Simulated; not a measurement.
The system is BeSe.

```
Se Be
1.0
     0.00000    2.53500    2.53500
     2.53500    0.00000    2.53500
     2.53500    2.53500    0.00000
Se Be
1 1
Direct
  0.75000 0.75000 0.75000
  0.00000 0.00000 0.00000
```

```yaml
Program: an electronic-structure code
Task: relaxation of cell and atoms
Functional: HSE06
Potentials_or_basis: built-in PAW
Cutoff: "420 eV (not typed: the program's choice for these potentials)"
k_mesh: 5 × 5 × 5
Occupations: fermi-dirac, width 0.05 eV
Spin: no spin polarisation
```

At the start: volume 16.29 Å³/atom.

**Question.** How do energy, volume and symmetry change on relaxing?

**Answer.** It ends after 5 steps and the volume is 17.07 Å³/atom (+4.8 %); space group F-43m (No. 216, to 0.05 Å).

Step by step:
```tsv
step	energy change (eV)	largest force (eV/Å)	volume (Å³)
1	0.0000	0.0000	32.58
2	-0.0183	0.0000	33.80
3	-0.0191	0.0000	34.12
4	-0.0191	0.0000	34.14
5	-0.0193	0.0000	34.14
```

Final structure:
```
Se Be
1.0
     0.00000    2.57472    2.57472
     2.57472    0.00000    2.57472
     2.57472    2.57472    0.00000
Se Be
1 1
Direct
  0.75000 0.75000 0.75000
  0.00000 0.00000 0.00000
```

Caveat: the k mesh is coarse (spacing up to 0.43 Å⁻¹), so the values aren't converged, least of all with exact exchange; the plane-wave basis is chosen anew once the cell has moved, so the energies of steps on either side of that aren't comparable; the PAW data sets come from PBE, with cores solved anew for the run's functional, which leaves a small shift of forces and pressure.

Time and hardware: a run of the HSE06 cell relaxation behind this (2 atoms in its input) took 29 s (wall time) on 2 threads of Arm Neoverse V2, with a peak memory of 0.72 GiB. Command: `dft run input.yaml --threads 2 --pin off --max-ram 5632MiB --backend cpu --events-out ev --progress --plain --runs-dir out`. The host was shared with other jobs. The program was a development build.
